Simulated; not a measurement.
**Varying the input for Nb$_{2}$C**

The reference input for the program (plane-wave DFT with PAW):

```yaml
crystal:
  lattice:
    - [3.1483736437, 0.0, 0.0]
    - [-1.5741868219, 2.7265715561, 0.0]
    - [0.0, 0.0, 4.9956079]
  atoms:
    - { symbol: Nb, position: [0.66666667, 0.33333333, 0.74864809] }
    - { symbol: Nb, position: [0.33333333, 0.66666667, 0.25135191] }
    - { symbol: C, position: [0.0, 0.0, 0.0] }
basis:
  ecutwfc: 420
kpoints:
  mp_grid: { grid: [6, 6, 4] }
hamiltonian:
  xc: pbe
scf:
  occupations: { method: gaussian, width: 0.1 }
output:
  forces: true
  stress: true
  eigenvalues: true
```

Command:

```bash
dft run input.yaml --threads 1 --pin off --max-ram 1331MiB --backend cpu --events-out ev --progress --plain --runs-dir out
```

The run converges in 6 SCF iterations on 24 irreducible k-points: pressure -2.83 GPa, largest force 0.108 eV/Å, no gap.

These settings were drawn at random to show what each does; none of the numbers is a converged property of the crystal. Each trial's input is given as a difference from the reference's; energies are extrapolated to zero smearing where there is one, and pressure is positive in compression. Charged cells sit in a uniform background, and their pressures hang on that convention.

Question: Trial 1 (origin moved):

```diff
 crystal:
   atoms:
-    - { symbol: Nb, position: [0.66666667, 0.33333333, 0.74864809] }
-    - { symbol: Nb, position: [0.33333333, 0.66666667, 0.25135191] }
-    - { symbol: C, position: [0.0, 0.0, 0.0] }
+    - { symbol: Nb, position: [1.4986666667, 1.2283333333, 1.51764809] }
+    - { symbol: Nb, position: [1.1653333333, 1.5616666667, 1.02035191] }
+    - { symbol: C, position: [0.832, 0.895, 0.769] }
 basis:
+  ecutrho_ratio: 2
 kpoints:
-  mp_grid: { grid: [6, 6, 4] }
+  mp_grid: { kspacing: 1.0 }
 scf:
-  occupations: { method: gaussian, width: 0.1 }
+  occupations: { method: tetrahedron_uncorrected }
+  n_extra_bands: 8
+  eigensolver: { kind: davidson, full_accuracy: true }
+  max_iter: 80
+  convergence: { dr2_threshold: "1e-9 eV" }
```

How does this run end?

Answer: The run converges in 8 SCF iterations on 6 irreducible k-points: energy 10.8 meV per atom below the reference, pressure -1.42 GPa, largest force 0.828 eV/Å, no gap. It warns that the printed bands weren't solved further after the SCF; that the density cutoff lies under the recommended one; that the SCF threshold is loose for the stress.

Question: Trial 2:

```diff
 kpoints:
-  mp_grid: { grid: [6, 6, 4] }
+  mp_grid: { grid: [3, 3, 2], shift: [0.5, 0.5, 0.5] }
+  band_path: { path: [[0, 0, 0], [0.5, 0, 0], [0.5, 0.5, 0.5]], npoints: 4 }
 scf:
+  mixing: { ndim: 1 }
+  initial_density: { chi_scale: 0, normalization: atom }
+  eigensolver: { real_solve: false }
+  max_iter: 64
 output:
+  populations: true
```

What does the program give?

Answer: The run converges in 22 SCF iterations on 6 irreducible k-points: energy 6.45 meV per atom above the reference, pressure -2.66 GPa, largest force 0.634 eV/Å. It warns that the mesh lowers the symmetry.

Question: Trial 3:

```diff
 basis:
-  ecutwfc: 420
+  ecutwfc: "35 Ry"
 scf:
-  occupations: { method: gaussian, width: 0.1 }
+  occupations: { method: fixed }
+  max_iter: 97
```

How does this run end?

Answer: The run converges in 7 SCF iterations on 24 irreducible k-points: energy 2.47 meV per atom above the reference, pressure -2.68 GPa, largest force 0.108 eV/Å, no gap. It warns that bands overlap at the filling; that the bands looked metallic on the way.

Question: Trial 4:

```diff
 kpoints:
-  mp_grid: { grid: [6, 6, 4] }
+  mp_grid: { grid: [6, 6, 4], shift: [0.25, 0.04, 0.99] }
 hamiltonian:
-  xc: pbe
+  xc: rpbe
 scf:
+  max_iter: 100
```

How does this run end?

Answer: The run converges in 6 SCF iterations on 144 irreducible k-points: pressure 0.43 GPa, largest force 0.219 eV/Å, no gap. It warns that the mesh lowers the symmetry. Forces of RPBE on these PAW sets can be off by 10 %.

Question: Trial 5:

```diff
+total_charge: 2
```

What happens?

Answer: The run converges in 8 SCF iterations on 24 irreducible k-points: pressure 37.37 GPa (with the neutralising background of the charged cell), largest force 0.743 eV/Å, no gap.

Question: Trial 6:

```diff
 hamiltonian:
-  xc: pbe
+  xc: blyp
```

How does this run end?

Answer: The run converges in 7 SCF iterations on 24 irreducible k-points: pressure 5.43 GPa, largest force 0.242 eV/Å, no gap. Forces of BLYP on these PAW sets can be off by 10 %.

Wall times with 3 atoms in the input: BLYP single point, 2.7 s; PBE single point (5 runs), 1.4 to 3.4 s each; RPBE single point, 9.1 s. They ran on one thread (processor not recorded). Each time covers all that its run computed. The program was a development build.
